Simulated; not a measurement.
Debugging a calculation of AlCu3

Intended: AlCu3, PBE, plane waves and PAW. The input:

```yaml
crystal:
  lattice:
    - [4.1725144, 0.0, 0.0]
    - [0.0, 5.10701746, 0.0]
    - [0.0, 0.0, 4.51171531]
  atoms:
    - { symbol: Al, position: [0.0, 0.0, 0.66111], spin: 2.0 }
    - { symbol: Al, position: [0.5, 0.5, 0.33889] }
    - { symbol: Cu, position: [0.0, 0.5, 0.66267495] }
    - { symbol: Cu, position: [0.5, 0.0, 0.33732505] }
    - { symbol: Cu, position: [0.0, 0.25094031, 0.16006468] }
    - { symbol: Cu, position: [0.0, 0.74905969, 0.16006468] }
    - { symbol: Cu, position: [0.5, 0.24905969, 0.83993532] }
    - { symbol: Cu, position: [0.5, 0.75094031, 0.83993532] }
basis:
  ecutwfc: 420
kpoints:
  mp_grid: { grid: [8, 8, 8] }
hamiltonian:
  xc: pbe
scf:
  occupations: { method: gaussian, width: 0.1 }
output:
  forces: true
  stress: true
  eigenvalues: true
  populations: true
magnetization:
  spin_polarized: false
```

Command:

```bash
dft run input.yaml --threads 2 --pin off --max-ram 5120MiB --backend cpu --events-out ev --progress --plain --runs-dir out
```

The program printed:

```text
Error: inconsistent input (magnetization.spin_polarized): false but per-atom `spin:`, `per_species`, `initial_magnetization`, `magnetic_field`, or `spin_locking` is set
```

Problem. What is the cause?
A. Too few SCF iterations allowed
B. Cartesian positions typed as fractional ones
C. Starting moments without spin polarisation
D. One k-point for a metal
E. Spin-orbit coupling without non-collinear spin

Solution. C. Moments need two spin channels. The cure is the moments removed, as this run is meant to be without spin (a magnetic crystal would need spin polarisation switched on instead).

Mended input, as a difference:

```diff
 crystal:
   atoms:
-    - { symbol: Al, position: [0.0, 0.0, 0.66111], spin: 2.0 }
+    - { symbol: Al, position: [0.0, 0.0, 0.66111] }
-magnetization:
-  spin_polarized: false
```

The mended run converges, with a pressure of 5.79 GPa, a largest force of 0.060 eV/Å, no gap.

Time of the mended run: 44 s on 2 threads of AMD EPYC (Zen 3) (shared host), peak memory 0.83 GiB.